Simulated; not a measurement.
# CdH2O2: an axial (c/a) deformation path

The task here is to estimate one member of a computed series from the others.

Computed with an electronic-structure code (DFT PBE, scalar-relativistic, plane waves, PAW, unless a step's input says otherwise).

1 further run of the same task is left out (set aside as unsound or not needed).

## The system as given

Symmetry: P3m1, No. 156, trigonal system. The conventional cell has a = 3.840 Å, b = 3.840 Å, c = 4.441 Å, α = 90.00°, β = 90.00°, γ = 120.00°. Around Cd (site symmetry 3m) lie 3 H at 2.22 Å and 6 O at 2.39 to 2.43 Å. H (site symmetry 3m) is surrounded by 1 O at 0.99 Å. H (site symmetry 3m) is surrounded by 1 O at 0.98 Å. O (site symmetry 3m) is surrounded by 1 H at 0.99 Å. O (site symmetry 3m) is surrounded by 1 H at 0.98 Å.

As a file:

```cif
data_structure
_symmetry_space_group_name_H-M 'P 1'
_symmetry_Int_Tables_number 1
_cell_length_a 3.8398
_cell_length_b 3.8398
_cell_length_c 4.4414
_cell_angle_alpha 90.000
_cell_angle_beta 90.000
_cell_angle_gamma 120.000
_cell_volume 56.71
loop_
_atom_site_label
_atom_site_type_symbol
_atom_site_fract_x
_atom_site_fract_y
_atom_site_fract_z
_atom_site_occupancy
Cd1 Cd 0.33333 0.66667 0.98730 1
H1 H 0.00000 0.00000 0.00808 1
H2 H 0.66667 0.33333 0.43189 1
O1 O 0.00000 0.00000 0.78619 1
O2 O 0.66667 0.33333 0.21189 1
```

Source of the structure: the Materials Project (structure only).

Set-up of the first run:

The input, input.yaml:

```yaml
crystal:
  lattice:
    - [3.8398216553, 0.0, 0.0]
    - [-1.9199108277, 3.3253830995, 0.0]
    - [0.0, 0.0, 4.441393]
  atoms:
    - { symbol: Cd, position: [0.33333333, 0.66666667, 0.9873] }
    - { symbol: H, position: [0.0, 0.0, 0.008077] }
    - { symbol: H, position: [0.66666667, 0.33333333, 0.431885] }
    - { symbol: O, position: [0.0, 0.0, 0.786194] }
    - { symbol: O, position: [0.66666667, 0.33333333, 0.211894] }
basis:
  ecutwfc: 420
kpoints:
  mp_grid: { grid: [6, 6, 4] }
hamiltonian:
  xc: pbe
scf:
  occupations: { method: gaussian, width: 0.1 }
output:
  forces: true
  stress: true
  eigenvalues: true
```

Steps of the session up to this table: A first look at the start; The undisturbed cell; At ρ = 0.850; Point ρ = 1.200; ρ = 0.920; Point ρ = 1.100; ρ = 0.960; Point ρ = 1.050; At ρ = 0.800; At ρ = 1.300.

One of the session's tables, all rows but one given; the rest of the session is left out.

It belongs to the step «The scan collected». The scan, with free energies counted from the undisturbed cell:

| ρ | ΔE (meV/atom) | pressure (GPa) | gap on the mesh (eV) |
| --- | --- | --- | --- |
| 0.800 | 283.4 | 8.8 | 0.54 |
| 0.850 | 146.3 | 5.1 | 0.76 |
| 0.920 | 37.8 | 1.4 | 1.03 |
| 0.960 | 9.3 | -0.1 | 1.15 |
| 1.000 | 0.0 | -1.2 | 1.26 |
| 1.050 | 10.1 | -2.2 | 1.35 |
| 1.100 | ? | ? | ? |
| 1.200 | 141.1 | -3.1 | 1.45 |
| 1.300 | 279.5 | -2.6 | 1.37 |

Estimate the missing values for ρ = 1.100.

Worked estimate for «ΔE (meV/atom)». A straight line through the neighbours (1.050, 10.1) and (1.200, 141.1) gives 10.1 + (141.1 − 10.1) × (1.100 − 1.050) / (1.200 − 1.050) = 53.8; a parabola fitted to 4 rows on both sides gives 43.9.

**Answer.** ΔE (meV/atom): 39.7; pressure (GPa): -2.8; gap on the mesh (eV): 1.42. In «ΔE (meV/atom)» the line misses by +14.1 and the parabola by +4.2.

Timing: 10 of the runs behind this (PBE single point; inputs of 5 atoms) took 4.3 to 13 s of wall time each (median 9 s), on one thread of Intel Xeon at 2.5 GHz (Skylake/Cascade Lake), where recorded. Some hosts were shared, and the program was a development build.
